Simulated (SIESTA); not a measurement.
## SiO2 under changes of volume

One of the cells (12.887 Å³/atom); the others are scaled copies at fixed shape and fractional positions:

```
Si O
1.0
     4.94912    0.00000    0.00000
    -2.47456    4.28606    0.00000
     0.00000    0.00000    5.46760
Si O
3 6
Direct
  0.46880 0.00000 0.66667
  0.53120 0.53120 0.00000
  0.00000 0.46880 0.33333
  0.73144 0.14454 0.45218
  0.85546 0.58690 0.11885
  0.41310 0.26856 0.78551
  0.26856 0.41310 0.21449
  0.58690 0.85546 0.88115
  0.14454 0.73144 0.54782
```

The cell comes from a database or a generator and needn't be the stable form of this composition.

```yaml
Program: SIESTA 5.4.2
Functional: PBE
Potentials_or_basis: PseudoDojo 0.4 standard (PBE files)
Basis: DZP (energy shift 0.003 Ry)
Grid_cutoff: 800 Ry
Energy_shift: 0.003 Ry
k_mesh: 6 × 6 × 5
Occupations: fermi-dirac, width 0.05 eV
Spin: no spin polarisation
```

```tsv
volume (Å³/atom)	energy over the lowest point (meV/atom)	pressure (GPa)	gap on the mesh (eV)	largest force (eV/Å)
11.876	80.46	21.6	6.53	1.425
12.129	?	?	?	?
12.381	28.15	11.9	6.20	0.888
12.887	3.52	4.0	5.86	0.442
13.139	0.00	0.5	5.69	0.248
13.392	1.73	-2.7	5.51	0.119
```

**Question.** What does the run at 12.129 Å³/atom give?

**Answer.** Energy over the lowest point 50.46 meV/atom; pressure 16.5 GPa; gap on the mesh 6.37 eV; largest force 1.144 eV/Å.

Worked out: A Birch-Murnaghan fit of order 3 (a polynomial in V^(-2/3)) to the other rows has its minimum at 13.18 Å³/atom with B0 = V·E''(V) = 169 GPa and B' = 4.0 at fixed shape and positions, which overstates the stiffness. It gives 50.45 meV/atom at 12.129 Å³/atom, against the run's 50.46, and -dE/dV = 16.5 GPa, against 16.5. A straight line through the other rows of the gap, of slope -8.46 eV per unit of ln V, gives 6.36 eV, against the run's 6.37.

Energies are extrapolated to zero smearing.

Caveats: an odd mesh through Γ misses points on the zone boundary, where band edges often lie; the basis of atomic orbitals isn't converged, which shifts pressures, moduli and gaps; forces of over 1 eV/Å show positions far from the minimum, so gaps and moduli don't describe the material at rest (some runs).

Run times: 6 timed runs behind this (PBE single point; inputs of 9 atoms) took 94 s to 1.8 min of wall time each (median 99 s), on one thread of Arm Neoverse V2. Launch command of the longest: `siesta SiO2.fdf > SiO2.out 2>&1`. The hosts were shared with other jobs, which can slow a run.
